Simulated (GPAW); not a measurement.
# Si (I4/mmm) in GPAW: single point with PBE

Aim: the single point of Si with PBE.

All numbers are computed with GPAW 26.7.0; they aren't measurements. Logs are shortened: lines on timing, memory, paths and dates and some standing lists are left out, and cuts for length are marked. The log counts tension as positive stress, the text compression.

### 1 The structure

It takes space group I4/mmm (No. 139, tetragonal). Conventional cell: a = 3.254 Å, b = 3.254 Å, c = 2.641 Å, α = 90.00°, β = 90.00°, γ = 90.00°. Around Si (site symmetry 4/mmm) lie 10 Si at 2.64 to 2.65 Å.

This isn't the form of Si at room conditions, which is diamond.

### 2 Single point, PBE

Contents of run.py:

```python
from ase.dft.bandgap import bandgap
from ase.io import read, write
from ase.units import GPa
from gpaw import GPAW, PW

atoms = read('Si.xyz')

calc = GPAW(mode=PW(450),
            xc='PBE',
            kpts={'size': (10, 10, 10), 'gamma': True},
            occupations={'name': 'fermi-dirac', 'width': 0.05},
            nbands=8,
            maxiter=120,
            txt='gpaw.txt')
atoms.calc = calc
energy = atoms.get_potential_energy()
forces = atoms.get_forces()
stress = atoms.get_stress()
calc.write('gs.gpw')
write('result.traj', atoms)
print(f'Energy: {energy:.6f} eV')
print('Forces (eV/A):')
print(forces.round(4))
print('Stress (GPa):', (stress / GPa).round(3))
print('Fermi level:', round(calc.get_fermi_level(), 4), 'eV')
print(f'Gap: {bandgap(calc)[0]:.4f} eV, direct: {bandgap(calc, direct=True)[0]:.4f} eV')
```

Contents of Si.xyz:

```xyz
1
Lattice="-1.6269149300 1.6269149300 1.3203298500 1.6269149300 -1.6269149300 1.3203298500 1.6269149300 1.6269149300 -1.3203298500" Properties=species:S:1:pos:R:3 pbc="T T T"
Si     0.0000000000      0.0000000000      0.0000000000
```

Potentials or basis: GPAW PAW data sets (gpaw-data 1.2.1), pw.

On the command line:

```bash
OMP_NUM_THREADS=1 python run.py
```

gpaw.txt:

```text
__  _  _
 | _ |_)|_||  |
 |__||  | ||/\| - 26.7.0

Input parameters:
  mode=PW(ecut=450.00000000000006),
  kpts=MonkhorstPack(size=(10, 10, 10), gamma=True),
  maxiter=120,
  nbands=8,
  occupations=Occupations(name='fermi-dirac', width=0.05),
  xc=XC(name='PBE')

Diagonalizing LCAO Hamiltonian
Converting LCAO to pw mode

       Si

Atoms  # Å, Bohr magnetons
|   | symbol |        x |        y |        z |    initial magnetic moments |
|---|--------|----------|----------|----------|-----------------------------|
| 0 |     Si | 0.000000 | 0.000000 | 0.000000 | ( 0.0000,  0.0000,  0.0000) |

Unit cell  # Å
| periodic |         x |         y |         z |  lengths |     angles |
|----------|-----------|-----------|-----------|----------|------------|
|      yes | -1.626915 |  1.626915 |  1.320330 | 2.652730 | 104.343234 |
|      yes |  1.626915 | -1.626915 |  1.320330 | 2.652730 | 104.343234 |
|      yes |  1.626915 |  1.626915 | -1.320330 | 2.652730 | 120.300802 |

Number of symmetries: 16
Symmetry operations  # r_c * U_cc + t_c -> r_c
|    | kind |            matrix            |
|----|------|------------------------------|
|  0 |  σ   |  1, 1, 1,  0, 0,-1,  0,-1, 0 |
|  1 |  C4  |  1, 1, 1,  0, 0,-1, -1, 0, 0 |
|  2 |  E   |  1, 0, 0,  0, 1, 0,  0, 0, 1 |
|  3 |  σ   |  1, 0, 0,  0, 1, 0, -1,-1,-1 |
|  4 |  σ   |  0, 1, 0,  1, 0, 0,  0, 0, 1 |
|  5 |  C2  |  0, 1, 0,  1, 0, 0, -1,-1,-1 |
|  6 |  C2  |  0, 0, 1, -1,-1,-1,  1, 0, 0 |
|  7 |  S4  |  0, 0, 1, -1,-1,-1,  0, 1, 0 |
|  8 |  C4  |  0, 0,-1,  1, 1, 1,  0,-1, 0 |
|  9 |  σ   |  0, 0,-1,  1, 1, 1, -1, 0, 0 |
| 10 |  σ   |  0,-1, 0, -1, 0, 0,  1, 1, 1 |
| 11 |  C2  |  0,-1, 0, -1, 0, 0,  0, 0,-1 |
| 12 |  C2  | -1, 0, 0,  0,-1, 0,  1, 1, 1 |
| 13 |  i   | -1, 0, 0,  0,-1, 0,  0, 0,-1 |
| 14 |  S4  | -1,-1,-1,  0, 0, 1,  1, 0, 0 |
| 15 |  C2  | -1,-1,-1,  0, 0, 1,  0, 1, 0 |

BZ-sampling:
  Number of BZ points: 1000
  Number of IBZ points: 102

  Monkhorst-Pack size: [10, 10, 10]
  Monkhorst-Pack shift: [0.05, 0.05, 0.05]

K-points  # in reciprocal-cell coordinates
|     |                                coordinates |     weight |
|-----|--------------------------------------------|------------|
|   0 | (  0.00000000,   0.00000000,   0.00000000) | 0.00100000 |
|   1 | (  0.10000000,  -0.10000000,   0.00000000) | 0.00400000 |
|   2 | (  0.10000000,  -0.10000000,   0.10000000) | 0.00400000 |
|   3 | (  0.10000000,   0.00000000,   0.00000000) | 0.00800000 |
|   4 | (  0.10000000,   0.10000000,  -0.10000000) | 0.00200000 |
|   5 | (  0.20000000,  -0.20000000,   0.00000000) | 0.00400000 |
|   6 | (  0.20000000,  -0.20000000,   0.10000000) | 0.00800000 |
|   7 | (  0.20000000,  -0.20000000,   0.20000000) | 0.00400000 |
|   8 | (  0.20000000,  -0.10000000,   0.00000000) | 0.01600000 |
|   9 | (  0.20000000,  -0.10000000,   0.10000000) | 0.00800000 |
| ... |                                            |            |
| 101 | (  0.50000000,   0.50000000,   0.50000000) | 0.00100000 |

Plane wave coefficients: 312
Cutoff: 450.00000000000006 eV

Spin-components: 1 (collinear spins)
Bands:           8
Projectors:      5
Spin-degeneracy: 2
Datatype:        complex128

Parallelization:
  kpt:    1
  domain: 1
  band:   1

Density:
  Valence electrons: 4.0
  Components: 1
  Grid points: [14 14 14]
  Charge: 0.0  # |e|

Potential:
  Grid points: [14 14 14]

species:
  Si:
    name:    Silicon
    Z:       14.0
    valence: 4
    core:    10
    charge:  0.0  # [|e|]
    compensation charges:
      type: gauss
      rc: 0.33  # [Å]
      lmax: 2
    cutoffs:
      filter: 1.86  # [Å]
      core: 2.06  # [Å]
    projectors
    | kind |    occ | energy [eV] | rcut [Å] |
    |------|--------|-------------|----------|
    |   3s |  2.000 |     -10.812 |    1.058 |
    |   3p |  2.000 |      -4.081 |    1.058 |
    |    s |        |      16.399 |    1.058 |
    |    p |        |      23.130 |    1.058 |
    |    d |        |       0.000 |    1.058 |

    Using partial waves for Si as LCAO basis

Reference energy: -7886.344250  # eV

eigensolver:
  PPCG
  Converge bands: occupied
  niter=2

density mixing:
  MSR1-Mixer
  Pratt-step length: 0.05
  Maximum mixing coefficient: 0.75
  Old densities: 10
  SVD Regularization: 0.005
  Good broyden scale: 1.0
  Trust region scale: 1.0
  Backstep threshold: 4.0
  History deletion threshold: 6.0
  Fourier metric: weight=20.0, sigma=0.015

occupation numbers:
  Fermi-Dirac:
    width: 0.0500  # eV

poisson solver:
  ecut: 3600.0000000000005  # eV

xc functional:
  name: PBE with 2 nearest neighbor stencil

convergence criteria:
- Maximum [total energy] change in last 3 cyles: 0.0005 eV / valence electron
- Maximum integral of absolute [dens]ity change: 0.0001 electrons / valence electron
- Maximum integral of absolute [eigenst]ate change: 4e-08 eV^2 / valence electron
maximum number of iterations: 120

SCF iterations
|iter     | |      energy | eigst |  dens |
|---------|-|-------------|-------|-------|
|iter:   1| |   -4.912998 | +0.04 |       |
|iter:   2| |   -4.914409 | -3.17 | -1.19 |
|iter:   3| |   -4.918965 | -3.47 | -1.21 |
|iter:   4| |   -4.919612 | -4.19 | -1.74 |
|iter:   5| |   -4.919620c| -6.12 | -2.79 |
|iter:   6| |   -4.919621c| -7.10 | -3.31 |
|iter:   7| |   -4.919621c| -8.32c| -4.53c|

Converged in 7 steps
Energy contributions relative to reference atoms: (reference = -7886.344250)

Energy contributions:
  Kinetic:           5.127381
  Coulomb:          -3.182291
  Zero:             -0.023150
  External:          0.000000
  Xc:               -6.839600
  Entropy:          -0.003922
  Spinorbit:         0.000000
  ----------------------------
  Free energy:      -4.921581
  Extrapolated:     -4.919621

dipole moment: (-3.551348, -3.551348, -2.882112)  # |e|*Ang

Fermi level: 9.814
Eigenvalues  # (at kpt = [0.000, 0.000, 0.000])
| band index |      eig [eV] | occ [0-2] |
|------------|---------------|-----------|
|          0 |        -4.901 |     2.000 |
|          1 |        19.430 |     0.000 |
|          2 |        20.040 |     0.000 |
|          3 |        20.040 |     0.000 |
|          4 |        22.872 |     0.000 |
|          5 |        23.800 |     0.000 |
|          6 |        25.140 |     0.000 |
|          7 |        25.140 |     0.000 |

No gap
No difference between direct/indirect transitions

Forces  # eV/Ang
|       x |       y |        z |
|---------|---------|----------|
| 0.00000 | 0.00000 | -0.00000 |  # Si   0

Stress tensor  # eV/Ang^3
|         x |         y |         z |
|-----------|-----------|-----------|
| -0.030612 |  0.000000 | -0.000000 |
|  0.000000 | -0.030612 |  0.000000 |
| -0.000000 |  0.000000 | -0.021220 |

# Writing to gs.gpw (mode='')
```

It took 3.9 s on 1 thread of Intel Xeon 6975P-C (Granite Rapids), shared host; peak memory 0.12 GiB.

What came out:

```yaml
Free_energy: -4.9216 eV
Pressure: 4.4 GPa
Band_gap_on_the_k_mesh: none (metal or under the smearing width)
```

Stress tensor (GPa, compression positive):
```
4.90 0.00 0.00
0.00 4.90 0.00
0.00 0.00 3.40
```

Caveat: the cutoff is short for stress and forces, so pressures can be off by a GPa or more.
